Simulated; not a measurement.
# A run on AlNi2 that went wrong

The input below was meant for crystalline AlNi2, with PBE, plane waves and PAW.

```yaml
crystal:
  lattice:
    - [3.9740030242, 0.0, 0.0]
    - [-1.9870015121, 3.4415875737, 0.0]
    - [0.0, 0.0, 4.90425882]
  atoms:
    - { symbol: Al, position: [0.3333333333, 0.6666666667, 0.18987406] }
    - { symbol: Al, position: [0.6666666667, 0.3333333333, 0.81012594] }
    - { symbol: Ni, position: [0.3333333333, 0.6666666667, 0.68511004] }
    - { symbol: Ni, position: [0.6666666667, 0.3333333333, 0.31488996] }
    - { symbol: Ni, position: [0.0, 0.0, 0.5] }
    - { symbol: Ni, position: [0.0, 0.0, 0.0] }
basis:
  ecutwfc: 420
kpoints:
  mp_grid: { grid: [1, 1, 1] }
hamiltonian:
  xc: pbe
scf:
  occupations: { method: gaussian, width: 0.1 }
output:
  forces: true
  stress: true
  eigenvalues: true
```

Command:

```bash
dft run input.yaml --threads 1 --pin off --max-ram 2560MiB --backend cpu --events-out ev --progress --plain --runs-dir out
```

From the log (HF is the Harris–Foulkes energy, dr2 the density residual in eV):

```text
Pseudopotential: Al, paw, valence charge 3, recommended cutoff 420 eV (normal)
Pseudopotential: Ni, paw, valence charge 18, recommended cutoff 420 eV (normal)
Crystal: 6 atoms, lattice volume = 67.075 Å³
Basis set: ecut = 420 eV, 1337 PW (Γ), exchange–correlation on 54×54×72 points (8 copies of the dense FFT grid, shifted against one another)
Bands: 47, of which v1, the nominal top of the filled ones, is band 39 counted from 1 (38 counted from 0)
Symmetry: 12 space group operations
Space group: P-3m1 (ITA 164), of the structure as read, at distance tolerance 4.1e-5 Å
k-points: 1
Initial density: superposition of atomic densities, corrected by the library's trained network
SCF iter   1: HF=-24433.908860 eV  Δρ=1.19e-1  dr2=5.82e0
SCF iter   2: HF=-24432.994826 eV  Δρ=4.28e-2  dr2=5.24e-1
SCF iter   3: HF=-24432.770126 eV  Δρ=2.24e-2  dr2=2.75e-1
SCF iter   4: HF=-24432.699562 eV  Δρ=5.21e-3  dr2=1.38e-2
   ...
automatic band count: iteration 5 solves 46 bands in place of 47: the levels show a gap, and the empty bands left out lie too high to hold charge; the band table lists the bands solved (type scf.n_extra_bands for more)
SCF iter   8: HF=-24432.698825 eV  Δρ=3.60e-4  dr2=5.59e-5
SCF iter   9: HF=-24432.698754 eV  Δρ=4.06e-5  dr2=8.45e-7
SCF iter  10: F=-24432.698754 eV  HF=-24432.698754 eV  Δρ=8.83e-6  dr2=2.87e-8
SCF 1 converged in 10 iterations: F = -24432.698754 eV  dr2 = 2.87e-8
SCF converged after 10 iterations
Free energy (F): -24432.698754 eV
E sigma→0 (E₀):  -24432.698754 eV
Entropy (-TS):   -0.000000 eV (-0.000 meV/atom)
Fermi energy:    18.532515 eV
--- Forces (eV/Å), atoms counted from 1 ---
  atom   1  Al    -0.00000000     0.00000000    -0.07407637
  atom   2  Al     0.00000000    -0.00000000     0.07407637
  atom   3  Ni    -0.00000000    -0.00000000    -1.30354730
  atom   4  Ni     0.00000000     0.00000000     1.30354730
  atom   5  Ni     0.00000000    -0.00000000     0.00000000
  atom   6  Ni    -0.00000000    -0.00000000     0.00000000
--- Stress (GPa, compression-positive) ---
      -10.652500       0.000000       0.000000
        0.000000     -10.652500       0.000000
        0.000000       0.000000      51.338524
  P = ⅓ Tr σ = 10.0112 GPa (100.112 kbar)
```

Question: Which fault does the input hold?
A. No empty bands beside a smearing
B. Starting moments without spin polarisation
C. Plain mixing at a large step in a long cell
D. An SCF threshold too tight for the iterations allowed
E. One k-point for a metal

Answer: E. One point can't sample a Fermi surface. The cure is a converged mesh.

The change to the input:

```diff
 kpoints:
-  mp_grid: { grid: [1, 1, 1] }
+  mp_grid: { grid: [12, 12, 8] }
```

The mended run converges, with a pressure of 7.18 GPa, a largest force of 0.059 eV/Å, no gap. The faulty run's energy lay 684 meV per atom higher.

The mended run took 31 s on 1 thread of Intel(R) Xeon(R) Processor @ 2.70GHz, on a shared host, peak memory 0.56 GiB.